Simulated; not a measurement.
# EuZn2Sb2

**What was measured.** From “Properties of single crystalline AZn2Sb2 (A=Ca,Eu,Yb)”, 2012, arxiv:1202.4004, for a bulk crystal of EuZn2Sb2 at 173 K: lattice constant a 4.4852 ± 0.0004 Å; lattice constant c 7.593 ± 0.001 Å.

The results are compared with them further down.

Level of theory: DFT, PBE+U (U_eff = 6 eV on Eu 4f), scalar-relativistic, collinear spin; plane waves to 420 eV with PAW datasets, Γ-centred 6×6×4 mesh, 0.05 eV Gaussian smearing; PAW files: the program's generated set soft_2.

```
CELL_PARAMETERS angstrom
4.55914 0.00000 0.00000
-2.27957 3.94833 0.00000
0.00000 0.00000 7.59151
ATOMIC_POSITIONS crystal
Eu 0.00000 0.00000 0.00000
Sb 0.66667 0.33333 0.73312
Sb 0.33333 0.66667 0.26688
Zn 0.66667 0.33333 0.36321
Zn 0.33333 0.66667 0.63679
```

The chain of runs began from a structure of the Materials Project database, expanded in volume; all values here are this work's own. Such entries can be computed or ordered models and not known phases.

Magnetic state: ferromagnetic, site spin moments Eu 6.94 μB.

The geometry was relaxed with PBE+U and stays fixed; the gap of the first row includes a band path, the others are on their meshes. A negative pressure means that the level wants a smaller cell.

| level | k-mesh | gap (eV) | P (GPa) | largest spin moment (μB) | f electrons (Löwdin) |
| --- | --- | --- | --- | --- | --- |
| PBE+U (U_eff = 6 eV on Eu 4f) | 6×6×4 | metal | 0.0 | 6.94 | 7.00 |
| HSE06 | 6×6×4 | metal | -0.6 | 6.96 | 7.00 |
| PBE+U (U_eff = 5 eV on Eu 4f) | 6×6×4 | metal | -0.1 | 6.93 | 6.99 |
| PBE+U (U_eff = 6 eV on Eu 4f) with spin–orbit coupling, moments started along [111] | 6×6×4 | metal | 0.0 | 6.50 | 7.00 |
| PBE+U (U_eff = 6 eV on Eu 4f) with spin–orbit coupling, moments started along [001] | 6×6×4 | metal | 0.0 | 6.50 | 7.00 |

Task: And under PBE+U (U_eff = 1 eV on Eu 4f) (6×6×4): gap, the largest spin moment, pressure?

Result: Gap zero (metallic), pressure -0.4 GPa, largest spin moment 6.88 μB.

Task: Give the gap, the largest spin moment and the pressure for PBE+U (U_eff = 7 eV on Eu 4f) (6×6×4).

Result: Gap zero (metallic), pressure 0.0 GPa, largest spin moment 6.94 μB.

**Reading the ladder.**

To first order a pressure P at this geometry moves the equilibrium volume by ΔV/V ≈ P/B0, with B0 = 43 GPa from PBE+U's equation of state: PBE+U (U_eff = 1 eV on Eu 4f) −0.45/42.9 = −1.0 %, about 27.0 Å³/atom; HSE06 −0.61/42.9 = −1.4 %, about 26.9 Å³/atom (from 27.33). These are estimates, not relaxations.

From U = 1 to 7 eV on Eu the pressure goes from -0.4 to 0.0 GPa, the crystal stays metallic, and the largest spin moment goes from 6.88 to 6.94 μB.

**Against experiment.** Against the measured lattice constant a of EuZn2Sb2, 4.4852 Å (173 K; “Properties of single crystalline AZn2Sb2 (A=Ca,Eu,Yb)”, 2012, arxiv:1202.4004), the calculated 4.559 Å is off by +1.6 %. 2 values of this kind are on record (4.4852 to 4.4873 Å); this one was drawn at random, those with a stated uncertainty first. Measured lattice constant c of EuZn2Sb2: 7.593 Å (173 K; “Properties of single crystalline AZn2Sb2 (A=Ca,Eu,Yb)”, 2012, arxiv:1202.4004). This calculation gives 7.592 Å (0.0 %). 2 values of this kind are on record (7.593 to 7.612 Å); this one was drawn at random, those with a stated uncertainty first. The calculation is for a static lattice, without zero-point motion or thermal expansion.

Site moments are integrated over atomic spheres, and over Gaussian weights of 0.5 Å with spin–orbit coupling, which catches less, so rows with and without it don't compare exactly; the coupling itself also lowers spin moments.

The run wasn't fully tested for a lower electronic state. No antiparallel order was tried.

The hybrid's pressure is less tightly converged. Pressures are a third of the stress tensor's trace.

The seven f electrons and the nearly full spin moment identify Eu²⁺ with a half-filled 4f shell, as expected for a Zintl phase in which Eu donates two electrons to a covalent Zn–Sb network. Exchange splitting already keeps this shell compact and nearly non-bonding, so varying U changes the moment and pressure only slightly.

Closed-shell electron counting would allow a small gap, yet every level gives a metal. This suggests overlap between Sb 5p valence states and cation-derived conduction states, which exchange with the aligned Eu moments may enhance. The compound is known to order antiferromagnetically at low temperature, so the metallicity found here can't be carried over to its ground state.

The lattice error is anisotropic: a is too long while c agrees, so the good c value doesn't mean that the volume is right. HSE06 favours a smaller cell, but its estimated contraction would remove less than half of the volume excess, and the averaged pressure can't show whether the correction would fall mainly on a.

Run times: 14 of the runs behind this (inputs of 5 atoms) took 9.1 s to 4.8 min of wall time each (median 39 s), on 4 threads of Arm Neoverse V1. For example: PBE+U single point (3 runs), 9.1 to 11 s each; PBE+U fixed-volume relaxation (7 runs), 36 to 41 s each; PBE+U single point with spin-orbit coupling (2 runs), 64 s to 2.7 min each; HSE06 single point, 4.8 min. Launch command: `dft run input.yaml --threads 4 --pin off --max-ram 7168MiB --backend cpu --events-out ev --progress --plain --runs-dir out`. This isn't a like-for-like benchmark. The hosts were shared with other jobs. The program was a development build.
